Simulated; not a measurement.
Runs of the program on LaSb. The structure is cubic, space group Fm-3m (No. 225). Conventional cell: a = 6.490 Å, b = 6.490 Å, c = 6.490 Å, α = 90.00°, β = 90.00°, γ = 90.00°. Around La (site symmetry m-3m) lie 6 Sb at 3.25 Å. Sb (site symmetry m-3m) is surrounded by 6 La at 3.25 Å.

```csv
task,level,potentials or basis,U,k mesh,cutoff (eV),basis error allowed,gap on the mesh (eV),pressure (GPa)
density of states,PBEsol+U,"all-electron LAPW, scalar-relativistic",La f U = 2 eV,7 × 7 × 7,163,0.001 eV/atom,none,(a)
single point,LDA+U,"all-electron LAPW, scalar-relativistic",La f U = 3 eV,7 × 7 × 7,162,0.001 eV/atom,none,-2.1
band structure,PBEsol,all-electron PAW datasets made for the crystal,-,7 × 7 × 7,260,-,-,-0.9
single point,LDA+U,"all-electron LAPW, scalar-relativistic",La f U = 4 eV,7 × 7 × 7,162,0.001 eV/atom,none,-2.0
phonons,LDA,"all-electron LAPW, scalar-relativistic",-,5 × 5 × 5,174,0.001 eV/atom,none,-
```

Alike in all rows: no spin polarisation; cell as given; smearing fermi-dirac 0.05 eV.

Estimate the missing entries.

(a) -0.8.

Caveats: U is the effective U less J, on atomic orbitals that reach past the spheres (some runs); U without spin polarisation on a metal has little footing (some runs); the U is typed as a test and isn't derived for this compound (some runs); spin-orbit coupling is left out, which moves the levels of the heavy elements (some runs); the k mesh is thin for a metal, which can move the energy by tens of meV per atom (some runs); a metal's response needs a denser mesh (some runs).

A k mesh can miss the band edges, and the runs leave out spin-orbit coupling on La, Sb.

A gap of «none» marks a metal or a gap under the smearing width.

The runs don't all hold the same shells in valence.

Runs at the PBE level aren't shown here.

Timing: 5 timed runs behind this took 4.5 to 19 s of wall time each (median 4.7 s), on 2 threads of Arm Neoverse V1 or Intel Xeon Platinum 8175M (Skylake/Cascade Lake). Among them: LDA+U single point (2 runs, 2 atoms), 4.5 to 4.7 s each; LDA phonon run, 12 s; PBEsol band structure (2 atoms), 19 s. Launch command: `dft run input.yaml --threads 2 --pin off --max-ram 6144MiB --backend cpu --events-out ev --progress --plain --runs-dir out`. Each time covers all that its run computed. The hosts were shared with other jobs. The program was a development build.
